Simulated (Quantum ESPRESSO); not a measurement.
TaC:

```
Ta C
1.0
     0.00000    2.22300    2.22300
     2.22300    0.00000    2.22300
     2.22300    2.22300    0.00000
Ta C
1 1
Direct
  0.00000 0.00000 0.00000
  0.50000 0.50000 0.50000
```

Base run:

| Property | Result |
| --- | --- |
| Program | Quantum ESPRESSO 7.5 |
| Functional | PBE |
| Potentials or basis | SG15 PBE 1.2 |
| Cutoff | 1197 eV |
| Density cutoff | 4789 eV |
| k mesh | 10 × 10 × 10 |
| Occupations | fermi-dirac, width 0.05 eV |
| Spin | no spin polarisation |

Its results: band gap on the k mesh none (metal or under the smearing width); pressure 6.4 GPa.

Question: The run is repeated on the same cell with these changes: functional from PBE to AM05. What comes out?

Answer: Band gap on the k mesh none (metal or under the smearing width); pressure -3.7 GPa.

AM05 binds more tightly than PBE, so the same cell stands under less pressure.

Caveats: spin-orbit coupling is left out, which moves the levels of the heavy elements; the potentials were made for another functional, which shifts forces and pressure (some runs).

Wall-clock times with 2 atoms in the input: AM05 band structure, 47 s; PBE band structure, 50 s. They ran on one thread of AMD EPYC 7B13 (Zen 3). The times give a sense of scale, and aren't a controlled comparison. The hosts were shared with other jobs, which can slow a run.
